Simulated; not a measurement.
# CdS (Greenockite): gaps at several levels of theory

Aim: the band edges of CdS (Greenockite) at several levels of theory, all at one geometry, and what each level costs.

Program: an electronic-structure code. Level of theory: DFT PBEsol, scalar-relativistic, plane waves, PAW, unless a step's input says otherwise. These are calculated values, not measurements.

That is the level of the relaxation; later steps name their own.

1 further run of the same task is left out (set aside as unsound or not needed).

**The experiment to reproduce.**

From “Isotope dependence of band-gap energy”, 2008, arxiv:0807.2152, for a bulk crystal of CdS: band gap 2.5809 ± 0.0002 eV.

The results are compared with them further down.

## Step 1: The starting structure

The structure is hexagonal, space group P6_3mc (No. 186). The conventional cell has a = 4.124 Å, b = 4.124 Å, c = 6.710 Å, α = 90.00°, β = 90.00°, γ = 120.00°. Cd (site symmetry 3m) is surrounded by 4 S at 2.52 to 2.53 Å. S (site symmetry 3m) is surrounded by 4 Cd at 2.52 to 2.53 Å.

As a file:

```
Cd S
1.0
     4.12382    0.00000    0.00000
    -2.06191    3.57134    0.00000
     0.00000    0.00000    6.70950
Cd S
2 2
Direct
  0.33333 0.66667 0.99924
  0.66667 0.33333 0.49924
  0.33333 0.66667 0.37576
  0.66667 0.33333 0.87576
```

It is the result of an earlier relaxation at this level (volume 24.70 Å³/atom; gap on the mesh: 1.09 eV).

## Step 2: Band edges over the whole zone

input.yaml

```yaml
crystal:
  lattice:
    - [4.1238232233, 0.0, 0.0]
    - [-2.0619116116, 3.5713356721, 0.0]
    - [0.0, 0.0, 6.7095012947]
  atoms:
    - { symbol: Cd, position: [0.3333333333, 0.6666666667, -0.0007597467] }
    - { symbol: Cd, position: [0.6666666667, 0.3333333333, 0.4992402533] }
    - { symbol: S, position: [0.3333333333, 0.6666666667, 0.3757597467] }
    - { symbol: S, position: [0.6666666667, 0.3333333333, 0.8757597467] }
basis:
  ecutwfc: 420
kpoints:
  mp_grid: { grid: [9, 9, 4] }
  band_path: { path: [VBM, CBM], npoints: 2 }
hamiltonian:
  xc: pbesol
scf:
  occupations: { method: gaussian, width: 0.02 }
output:
  forces: true
  stress: true
  eigenvalues: true
```

Run with:

```
dft run input.yaml --threads 4 --pin off --max-ram 10240MiB --backend cpu --events-out ev --progress --plain --runs-dir out
```

The log of the run:

```text
Warning: RAYON_NUM_THREADS=4 ignored (pool sized by the plan → 4); use --threads N
Engine: dft, x86_64-unknown-linux-gnu
Pseudopotentials: kind: paw
Pseudopotential: Cd, paw, valence charge 20, recommended cutoff 420 eV (normal), Cd.paw
Pseudopotential: S, paw, valence charge 6, recommended cutoff 420 eV (normal), S.paw
Functional definition: PBEsol
  exchange = pbesol_x
  correlation = pbesol_c
Crystal: 4 atoms, lattice volume = 98.815 Å³
Basis set: ecut = 420 eV, 1943 PW (Γ), exchange–correlation on 60×60×90 points (8 copies of the dense FFT grid, shifted against one another)
Bands: 32, of which v1, the nominal top of the filled ones, is band 26 counted from 1 (25 counted from 0)
Symmetry: 12 space group operations
Space group: P63mc (ITA 186), of the structure as read, at distance tolerance 4.6e-5 Å
k-points: 36 of 324 (time reversal used)
Non-local potential: Cd, projectors of the file, l = 0: 3, l = 1: 2, l = 2: 2, l = 3: 1
Non-local potential: S, projectors of the file, l = 0: 2, l = 1: 2, l = 2: 2
PAW form: soft (Blöchl's): semilocal exchange-correlation on the pseudo side does not see the compensation charge
PAW frozen core: Cd, regenerated for the run's functional, and the local potential with it (the file was generated under x = pbe(κ = 0.804, μ = 0.2195149727645171), c = pbe(β = 0.06672455060314922))
PAW frozen core: S, regenerated for the run's functional, and the local potential with it (the file was generated under x = pbe(κ = 0.804, μ = 0.2195149727645171), c = pbe(β = 0.06672455060314922))
PAW one-centre angular grid: Cd, 590 points (default); XC on 64 Gauss nodes
PAW one-centre angular grid: S, 110 points (default); XC on 64 Gauss nodes
Initial density: superposition of atomic densities (neutral atoms: chi_scale 0, normalization atom), corrected by the library's trained network
Initial wavefunctions: pseudopotential atomic-orbital guess
Functional: x = pbesol(κ = 0.804, μ = 0.12345679012345678), c = pbesol(β = 0.046)
SCF iter   1: F=—  HF=-18140.463248 eV  |F-HF|=—  |Δ(HF+E_count)|=         —  Δρ=5.21e-3  dr2=3.61e-2  ethr=1.77e-3  ⟨swp⟩=6.2  Hψ=4731  notcnv=0
preconditioner: auto → Resta (q_TF=auto, 2.451 Å⁻¹)  ε∞=4.8  [insulator: Δε(μ)=1.026 eV  Ē_g=11.549 eV  σ=0.020 eV  W_gap=1.00  n_scr=22 (ndim 8)  ℏωp=22.4 eV  f_vac=0.125  D(μ)=0.00/eV (n_scr^D=0)  ε∞_Penn≈4.8]
SCF iter   2: F=—  HF=-18140.454467 eV  |F-HF|=—  |Δ(HF+E_count)|=   8.78e-3  Δρ=2.00e-3  dr2=6.27e-3  ethr=6.94e-5  ⟨swp⟩=2.9  Hψ=2193  notcnv=0  defer=61
SCF iter   3: F=—  HF=-18140.452889 eV  |F-HF|=—  |Δ(HF+E_count)|=   1.58e-3  Δρ=4.70e-4  dr2=2.57e-4  ethr=1.21e-5  ⟨swp⟩=2.0  Hψ=1834  notcnv=0  defer=61
SCF iter   4: F=—  HF=-18140.452959 eV  |F-HF|=—  |Δ(HF+E_count)|=   6.95e-5  Δρ=2.02e-4  dr2=5.75e-5  ethr=4.94e-7  ⟨swp⟩=2.8  Hψ=1770  notcnv=0  defer=61
SCF iter   5: F=—  HF=-18140.452970 eV  |F-HF|=—  |Δ(HF+E_count)|=   1.14e-5  Δρ=5.09e-5  dr2=3.50e-6  ethr=1.11e-7  ⟨swp⟩=2.6  Hψ=1869  notcnv=0  defer=61
SCF iter   6: F=—  HF=-18140.452977 eV  |F-HF|=—  |Δ(HF+E_count)|=   7.11e-6  Δρ=1.39e-5  dr2=2.69e-7  ethr=6.73e-9  ⟨swp⟩=2.0  Hψ=1739  notcnv=0  defer=61
SCF iter   7: F=-18140.452978 eV  HF=-18140.452978 eV  |F-HF|=3.37e-8  |Δ(HF+E_count)|=   6.36e-7  Δρ=3.09e-6  dr2=1.35e-8  ethr=1.92e-10  ⟨swp⟩=8.2  Hψ=5098  notcnv=0
SCF 1 converged in 7 iterations: F = -18140.452978 eV  dr2 = 1.35e-8
NSCF: frozen V_eff on 28 k-points
NSCF: frozen V_eff on 28 k-points
NSCF: frozen V_eff on 9 k-points
NSCF: frozen V_eff on 3 k-points
NSCF: frozen V_eff on 3 k-points
NSCF: frozen V_eff on 3 k-points
NSCF: frozen V_eff on 3 k-points
NSCF: frozen V_eff on 3 k-points
NSCF: frozen V_eff on 3 k-points
SCF converged after 7 iterations
Free energy (F): -18140.452978 eV
Harris-Foulkes:  -18140.452978 eV  (|F-HF|=3.37e-8)
Internal energy: -18140.452978 eV  (E = F + TS)
E sigma→0 (E₀):  -18140.452978 eV
Fermi energy:    7.408164 eV
--- Per-component energies (eV) ---
  E_band       = -1015.381473
  E_kinetic    = 1222.733298
  E_local      = -8023.223594  (includes V_loc(G=0)·N_el)
  E_nonlocal   = 130.865852
  E_hartree    = 3679.953840
  E_xc         = -542.562700
  E_vxc        = -616.033158  (∫ρ·V_xc dr)
  E_paw        = -9196.460567  (= ΣΔE_a)
  E_vpaw       = -1089.632338  (= ΣTr[D̂ρ^β])
  E_aug_tail   = 0.000029  (compensation charges beyond the density's cutoff)
  E_ewald      = -5412.566955
  E_core_change = 0.807818  (= ΣΔE_core)
  E_smearing   = -0.000000  (= −TS)
  E_closure    = -0.000000  (closes the sum)
  Σ components = -18140.452978   (vs F -18140.452978, Δ=0.00e0)
--- Forces (eV/Å), atoms counted from 1 ---
  atom   1  Cd     0.00000000    -0.00000000    -0.00109207
  atom   2  Cd     0.00000000     0.00000000    -0.00109207
  atom   3  S      0.00000000    -0.00000000     0.00110580
  atom   4  S     -0.00000000     0.00000000     0.00110580
  max |Σ_I F_I| component: 2.75e-5 eV/Å
--- Stress (GPa, compression-positive) ---
        0.000788      -0.000000       0.000000
       -0.000000       0.000788       0.000000
       -0.000000      -0.000000       0.010509
  P = ⅓ Tr σ = 0.0040 GPa (0.040 kbar)
--- Band table (eV; the first three rows and the last of 36) ---
  k-point 0: bands = ["-94.3373", "-94.3372", "-55.4400", "-55.4400", "-55.4399", "-55.4399", "-55.4399", "-55.4393", "-5.5468", "-5.0955", "-0.8575", "-0.8504", "-0.8504", "-0.7638", "-0.7638", "-0.4193", "-0.4193", "-0.3236", "-0.3236", "0.0236", "2.3799", "6.0837", "6.0837", "6.8133", "6.8616", "6.8616", "7.9545", "9.5410", "13.2214", "13.2214", "13.5133", "14.3299"]
  k-point 1: bands = ["-94.3373", "-94.3372", "-55.4400", "-55.4400", "-55.4399", "-55.4399", "-55.4398", "-55.4394", "-5.4794", "-5.1592", "-0.8412", "-0.8412", "-0.8128", "-0.7801", "-0.7801", "-0.4022", "-0.4022", "-0.3345", "-0.3345", "-0.2634", "3.0187", "5.7831", "6.1908", "6.1908", "6.7403", "6.7403", "8.8693", "9.6181", "13.0213", "13.2900", "13.2900", "13.8211"]
  k-point 2: bands = ["-94.3373", "-94.3373", "-55.4399", "-55.4399", "-55.4399", "-55.4399", "-55.4396", "-55.4396", "-5.3175", "-5.3175", "-0.8142", "-0.8142", "-0.8142", "-0.8142", "-0.6325", "-0.6325", "-0.3653", "-0.3653", "-0.3653", "-0.3653", "4.3356", "4.3356", "6.4585", "6.4585", "6.4585", "6.4585", "9.6169", "9.6169", "12.9041", "12.9041", "13.5692", "13.5692"]
  k-point 35: bands = ["-94.3372", "-94.3372", "-55.4404", "-55.4404", "-55.4403", "-55.4403", "-55.4395", "-55.4395", "-4.9906", "-4.9906", "-0.6624", "-0.6624", "-0.6446", "-0.6446", "-0.4144", "-0.4144", "-0.4038", "-0.4038", "0.1861", "0.1861", "2.7471", "2.7471", "4.3530", "4.3530", "5.7096", "5.7096", "11.1649", "11.1649", "12.8195", "12.8195", "13.2543", "13.2543"]
```

Wall time 10 s (4 threads of Intel Xeon at 2.50GHz (Skylake/Cascade Lake), shared host); peak memory 0.44 GiB.

## Step 3: Levels with PBEsol, 250 eV and coarse mesh

input.yaml, as its differences from that of step 2:

```diff
@@ -11,6 +11,14 @@
 basis:
-  ecutwfc: 420
+  ecutwfc: 250
 kpoints:
-  mp_grid: { grid: [9, 9, 4] }
-  band_path: { path: [VBM, CBM], npoints: 2 }
+  mp_grid: { grid: [3, 3, 2] }
+  band_path:
+    path:
+      - [0.0, 0.0, 0.0]
+      - [0.5, 0.0, 0.0]
+      - [0.3333333333, 0.3333333333, 0.0]
+      - [0.0, 0.0, 0.5]
+      - [0.5, 0.0, 0.5]
+      - [0.3333333333, 0.3333333333, 0.5]
+    npoints: 1
 hamiltonian:
@@ -19,2 +27,3 @@
   occupations: { method: gaussian, width: 0.02 }
+  n_extra_bands: 5
 output:
```

Run with:

```
dft run input.yaml --threads 4 --pin off --max-ram 10240MiB --backend cpu --events-out ev --progress --plain --runs-dir out
```

The log of the run:

```text
Warning: basis.ecutwfc = 250 eV is below the records' recommended 420 eV, and the density's cutoff is lower with it unless basis.ecutrho_ratio is high enough to keep the records' density cutoff: compare with a run at a higher cutoff
Warning: RAYON_NUM_THREADS=4 ignored (pool sized by the plan → 4); use --threads N
scf.n_extra_bands = 5 over 26 filled bands (N_el = 52.0): the run solves 31 bands
[... 7 set-up lines as earlier in the session ...]
Crystal: 4 atoms, lattice volume = 98.815 Å³
Basis set: ecut = 250 eV, 893 PW (Γ), exchange–correlation on 48×48×72 points (8 copies of the dense FFT grid, shifted against one another)
Bands: 31, of which v1, the nominal top of the filled ones, is band 26 counted from 1 (25 counted from 0)
[... 2 set-up lines as earlier in the session ...]
k-points: 6 of 18
[... 10 set-up lines as earlier in the session ...]
SCF iter   1: F=—  HF=-18137.075285 eV  |F-HF|=—  |Δ(HF+E_count)|=         —  Δρ=2.84e-2  dr2=3.42e-1  ethr=1.77e-3  ⟨swp⟩=6.0  Hψ=716  notcnv=0
preconditioner: auto → Resta (q_TF=auto, 2.451 Å⁻¹)  ε∞=5.0  [insulator: Δε(μ)=0.994 eV  Ē_g=11.178 eV  σ=0.020 eV  W_gap=1.00  n_scr=22 (ndim 8)  ℏωp=22.4 eV  f_vac=0.124  D(μ)=0.00/eV (n_scr^D=0)  ε∞_Penn≈5.0]
SCF iter   2: F=—  HF=-18136.904106 eV  |F-HF|=—  |Δ(HF+E_count)|=   1.71e-1  Δρ=7.35e-3  dr2=1.71e-2  ethr=6.57e-4  ⟨swp⟩=2.0  Hψ=402  notcnv=0  defer=6
SCF iter   3: F=—  HF=-18136.902873 eV  |F-HF|=—  |Δ(HF+E_count)|=   1.23e-3  Δρ=2.66e-3  dr2=3.50e-3  ethr=3.28e-5  ⟨swp⟩=2.8  Hψ=360  notcnv=0  defer=6
SCF iter   4: F=—  HF=-18136.903279 eV  |F-HF|=—  |Δ(HF+E_count)|=   4.06e-4  Δρ=3.24e-4  dr2=6.59e-5  ethr=6.73e-6  ⟨swp⟩=2.0  Hψ=240  notcnv=0  defer=6
SCF iter   5: F=—  HF=-18136.903519 eV  |F-HF|=—  |Δ(HF+E_count)|=   2.40e-4  Δρ=7.36e-5  dr2=3.82e-6  ethr=1.27e-7  ⟨swp⟩=2.2  Hψ=277  notcnv=0  defer=6
SCF iter   6: F=—  HF=-18136.903521 eV  |F-HF|=—  |Δ(HF+E_count)|=   2.06e-6  Δρ=1.32e-5  dr2=2.61e-7  ethr=7.35e-9  ⟨swp⟩=2.2  Hψ=299  notcnv=0  defer=6
SCF iter   7: F=-18136.903521 eV  HF=-18136.903521 eV  |F-HF|=1.22e-8  |Δ(HF+E_count)|=   2.99e-7  Δρ=2.72e-6  dr2=1.34e-8  ethr=1.92e-10  ⟨swp⟩=8.0  Hψ=766  notcnv=0
SCF 1 converged in 7 iterations: F = -18136.903521 eV  dr2 = 1.34e-8
NSCF: frozen V_eff on 6 k-points
SCF converged after 7 iterations
Free energy (F): -18136.903521 eV
Harris-Foulkes:  -18136.903521 eV  (|F-HF|=1.22e-8)
Internal energy: -18136.903521 eV  (E = F + TS)
E sigma→0 (E₀):  -18136.903521 eV
Fermi energy:    7.440463 eV
--- Per-component energies (eV) ---
  E_band       = -1028.265641
  E_kinetic    = 1247.420538
  E_local      = -8013.704984  (includes V_loc(G=0)·N_el)
  E_nonlocal   = 111.847785
  E_hartree    = 3669.890049
  E_xc         = -546.958990
  E_vxc        = -621.772445  (∫ρ·V_xc dr)
  E_paw        = -9193.638790  (= ΣΔE_a)
  E_vpaw       = -1091.842835  (= ΣTr[D̂ρ^β])
  E_aug_tail   = 0.000008  (compensation charges beyond the density's cutoff)
  E_ewald      = -5412.566955
  E_core_change = 0.807818  (= ΣΔE_core)
  E_smearing   = -0.000000  (= −TS)
  E_closure    = -0.000000  (closes the sum)
  Σ components = -18136.903521   (vs F -18136.903521, Δ=0.00e0)
--- Forces (eV/Å), atoms counted from 1 ---
  atom   1  Cd     0.00000000    -0.00000000     0.04905126
  atom   2  Cd     0.00000000     0.00000000     0.04905126
  atom   3  S      0.00000000    -0.00000000    -0.04905040
  atom   4  S      0.00000000     0.00000000    -0.04905040
  max |Σ_I F_I| component: 1.72e-6 eV/Å
--- Stress (GPa, compression-positive) ---
        1.255458      -0.000000       0.000000
       -0.000000       1.255458      -0.000000
        0.000000       0.000000       0.068671
  P = ⅓ Tr σ = 0.8599 GPa (8.599 kbar)
--- Band table (eV; the first three rows and the last of 6) ---
  k-point 0: bands = ["-95.0596", "-95.0569", "-56.0244", "-56.0175", "-56.0073", "-56.0073", "-56.0013", "-56.0013", "-5.4777", "-5.0239", "-1.0822", "-1.0166", "-1.0166", "-0.9442", "-0.9442", "-0.6323", "-0.6323", "-0.5416", "-0.5416", "-0.1584", "2.4134", "6.1203", "6.1203", "6.8257", "6.8926", "6.8926", "7.9881", "9.5686", "13.3072", "13.3072", "13.5917"]
  k-point 1: bands = ["-95.0587", "-95.0587", "-56.0109", "-56.0109", "-56.0101", "-56.0101", "-56.0101", "-56.0101", "-5.2458", "-5.2458", "-1.0003", "-1.0003", "-1.0003", "-1.0003", "-0.8142", "-0.8142", "-0.5780", "-0.5780", "-0.5780", "-0.5780", "4.3482", "4.3482", "6.4898", "6.4898", "6.4898", "6.4898", "9.6553", "9.6553", "12.9614", "12.9614", "13.6494"]
  k-point 2: bands = ["-95.0604", "-95.0564", "-56.0165", "-56.0120", "-56.0097", "-56.0075", "-56.0066", "-56.0019", "-5.1632", "-4.9220", "-0.9419", "-0.9174", "-0.8162", "-0.7794", "-0.7333", "-0.6835", "-0.5679", "-0.5518", "-0.4938", "0.0066", "2.8555", "3.8383", "4.2772", "5.2291", "6.0356", "6.3125", "10.2508", "10.7811", "12.1471", "13.0190", "13.9253"]
  k-point 5: bands = ["-95.0592", "-95.0592", "-56.0126", "-56.0126", "-56.0109", "-56.0109", "-56.0079", "-56.0079", "-4.9301", "-4.9301", "-0.8512", "-0.8512", "-0.8343", "-0.8343", "-0.6124", "-0.6124", "-0.6119", "-0.6119", "-0.0079", "-0.0079", "2.7716", "2.7716", "4.3845", "4.3845", "5.7448", "5.7448", "11.2025", "11.2025", "12.8612", "12.8612", "13.3027"]
```

It took 1.8 s on 4 threads of Intel Xeon at 2.50GHz (Skylake/Cascade Lake), shared host; peak memory 0.33 GiB.

Levels at named points, in eV from the top of the last band filled by count:

```csv
point,band 24,band 25,band 26,band 27,band 28,band 29
Γ,-0.07,0.00,0.00,1.10,2.68,6.41
M,-1.92,-1.35,-0.77,3.64,3.75,4.97
K,-1.91,-1.91,-1.70,4.49,5.08,5.08
A,-0.40,-0.40,-0.40,2.76,2.76,6.07
L,-1.38,-1.36,-1.36,3.36,3.36,5.27
H,-2.51,-1.15,-1.15,4.31,4.31,5.97
```

## Step 4: Levels with LDA

input.yaml, as its differences from that of step 3:

```diff
@@ -11,5 +11,5 @@
 basis:
-  ecutwfc: 250
+  ecutwfc: 420
 kpoints:
-  mp_grid: { grid: [3, 3, 2] }
+  mp_grid: { grid: [9, 9, 4] }
   band_path:
@@ -24,3 +24,3 @@
 hamiltonian:
-  xc: pbesol
+  xc: lda
 scf:
```

Run with:

```
dft run input.yaml --threads 4 --pin off --max-ram 10240MiB --backend cpu --events-out ev --progress --plain --runs-dir out
```

The log of the run:

```text
Warning: RAYON_NUM_THREADS=4 ignored (pool sized by the plan → 4); use --threads N
scf.n_extra_bands = 5 over 26 filled bands (N_el = 52.0): the run solves 31 bands
[... 4 set-up lines as earlier in the session ...]
Functional definition: SPW92
  exchange = slater_x
  correlation = pw_c
Crystal: 4 atoms, lattice volume = 98.815 Å³
Basis set: ecut = 420 eV, 1943 PW (Γ)
Bands: 31, of which v1, the nominal top of the filled ones, is band 26 counted from 1 (25 counted from 0)
[... 2 set-up lines as earlier in the session ...]
k-points: 36 of 324 (time reversal used)
[... 9 set-up lines as earlier in the session ...]
Functional: x = slater, c = lda
SCF iter   1: F=—  HF=-17977.291485 eV  |F-HF|=—  |Δ(HF+E_count)|=         —  Δρ=8.34e-3  dr2=6.73e-2  ethr=1.77e-3  ⟨swp⟩=6.1  Hψ=4533  notcnv=0
preconditioner: auto → Resta (q_TF=auto, 2.451 Å⁻¹)  ε∞=5.1  [insulator: Δε(μ)=0.854 eV  Ē_g=11.103 eV  σ=0.020 eV  W_gap=1.00  n_scr=22 (ndim 8)  ℏωp=22.4 eV  f_vac=0.125  D(μ)=0.00/eV (n_scr^D=0)  ε∞_Penn≈5.1]
SCF iter   2: F=—  HF=-17977.273677 eV  |F-HF|=—  |Δ(HF+E_count)|=   1.78e-2  Δρ=3.46e-3  dr2=1.27e-2  ethr=1.29e-4  ⟨swp⟩=3.0  Hψ=2190  notcnv=0  defer=36
SCF iter   3: F=—  HF=-17977.269923 eV  |F-HF|=—  |Δ(HF+E_count)|=   3.75e-3  Δρ=9.58e-4  dr2=8.24e-4  ethr=2.45e-5  ⟨swp⟩=2.0  Hψ=1432  notcnv=0  defer=36
SCF iter   4: F=—  HF=-17977.269772 eV  |F-HF|=—  |Δ(HF+E_count)|=   1.51e-4  Δρ=2.73e-4  dr2=9.56e-5  ethr=1.59e-6  ⟨swp⟩=2.3  Hψ=1729  notcnv=0  defer=36
SCF iter   5: F=—  HF=-17977.269774 eV  |F-HF|=—  |Δ(HF+E_count)|=   2.00e-6  Δρ=7.65e-5  dr2=7.53e-6  ethr=1.84e-7  ⟨swp⟩=2.9  Hψ=1961  notcnv=0  defer=36
SCF iter   6: F=—  HF=-17977.269778 eV  |F-HF|=—  |Δ(HF+E_count)|=   4.13e-6  Δρ=1.31e-5  dr2=2.83e-7  ethr=1.45e-8  ⟨swp⟩=2.1  Hψ=1230  notcnv=0  defer=36
SCF iter   7: F=-17977.269779 eV  HF=-17977.269779 eV  |F-HF|=4.21e-9  |Δ(HF+E_count)|=   2.00e-7  Δρ=3.37e-6  dr2=1.26e-8  ethr=1.92e-10  ⟨swp⟩=8.1  Hψ=4504  notcnv=0
SCF 1 converged in 7 iterations: F = -17977.269779 eV  dr2 = 1.26e-8
NSCF: frozen V_eff on 6 k-points
SCF converged after 7 iterations
Free energy (F): -17977.269779 eV
Harris-Foulkes:  -17977.269779 eV  (|F-HF|=4.21e-9)
Internal energy: -17977.269779 eV  (E = F + TS)
E sigma→0 (E₀):  -17977.269779 eV
Fermi energy:    7.161239 eV
--- Per-component energies (eV) ---
  E_band       = -1024.895500
  E_kinetic    = 1223.837998
  E_local      = -8033.300618  (includes V_loc(G=0)·N_el)
  E_nonlocal   = 140.918966
  E_hartree    = 3677.537782
  E_xc         = -542.863223
  E_vxc        = -617.381538  (∫ρ·V_xc dr)
  E_paw        = -9032.673287  (= ΣΔE_a)
  E_vpaw       = -1094.042021  (= ΣTr[D̂ρ^β])
  E_aug_tail   = 0.000026  (compensation charges beyond the density's cutoff)
  E_ewald      = -5412.566955
  E_core_change = 1.839533  (= ΣΔE_core)
  E_smearing   = -0.000000  (= −TS)
  E_closure    = 0.000000  (closes the sum)
  Σ components = -17977.269779   (vs F -17977.269779, Δ=0.00e0)
--- Forces (eV/Å), atoms counted from 1 ---
  atom   1  Cd     0.00000000    -0.00000000    -0.00044078
  atom   2  Cd     0.00000000     0.00000000    -0.00044078
  atom   3  S     -0.00000000    -0.00000000     0.00044521
  atom   4  S      0.00000000     0.00000000     0.00044521
  max |Σ_I F_I| component: 8.85e-6 eV/Å
--- Stress (GPa, compression-positive) ---
       -2.218921      -0.000000      -0.000000
       -0.000000      -2.218921      -0.000000
       -0.000000       0.000000      -2.159868
  P = ⅓ Tr σ = -2.1992 GPa (-21.992 kbar)
--- Band table (eV; the first three rows and the last of 36) ---
  k-point 0: bands = ["-94.4415", "-94.4415", "-55.5915", "-55.5915", "-55.5914", "-55.5914", "-55.5914", "-55.5908", "-5.7122", "-5.2549", "-1.0688", "-1.0612", "-1.0612", "-0.9753", "-0.9753", "-0.6339", "-0.6339", "-0.5379", "-0.5379", "-0.1897", "2.1624", "5.9030", "5.9030", "6.6363", "6.6860", "6.6860", "7.6362", "9.2424", "12.9593", "12.9593", "13.2561"]
  k-point 1: bands = ["-94.4415", "-94.4415", "-55.5915", "-55.5915", "-55.5914", "-55.5914", "-55.5913", "-55.5908", "-5.6439", "-5.3194", "-1.0521", "-1.0521", "-1.0248", "-0.9915", "-0.9915", "-0.6167", "-0.6167", "-0.5488", "-0.5488", "-0.4774", "2.8028", "5.5720", "6.0107", "6.0107", "6.5636", "6.5636", "8.5801", "9.3190", "12.7598", "13.0327", "13.0327"]
  k-point 2: bands = ["-94.4415", "-94.4415", "-55.5915", "-55.5915", "-55.5915", "-55.5915", "-55.5911", "-55.5911", "-5.4798", "-5.4798", "-1.0254", "-1.0254", "-1.0254", "-1.0254", "-0.8460", "-0.8460", "-0.5797", "-0.5797", "-0.5797", "-0.5797", "4.1210", "4.1210", "6.2798", "6.2798", "6.2798", "6.2798", "9.3197", "9.3197", "12.6383", "12.6383", "13.3192"]
  k-point 35: bands = ["-94.4415", "-94.4415", "-55.5919", "-55.5919", "-55.5918", "-55.5918", "-55.5910", "-55.5910", "-5.1481", "-5.1481", "-0.8750", "-0.8750", "-0.8575", "-0.8575", "-0.6285", "-0.6285", "-0.6189", "-0.6189", "-0.0250", "-0.0250", "2.5231", "2.5231", "4.1566", "4.1566", "5.5272", "5.5272", "10.8857", "10.8857", "12.5606", "12.5606", "12.9920"]
```

It took 5.5 s on 4 threads of Intel Xeon at 2.50GHz (Skylake/Cascade Lake), shared host; peak memory 0.42 GiB.

Levels at named points, in eV from the top of the last band filled by count:

```csv
point,band 24,band 25,band 26,band 27,band 28,band 29
Γ,-0.05,0.00,0.00,0.95,2.56,6.27
M,-1.94,-1.36,-0.78,3.52,3.66,4.89
K,-1.92,-1.92,-1.71,4.41,4.96,4.96
A,-0.41,-0.41,-0.41,2.63,2.63,5.95
L,-1.39,-1.38,-1.38,3.25,3.25,5.19
H,-2.53,-1.16,-1.16,4.20,4.20,5.87
```

[end of part 1 of 2]
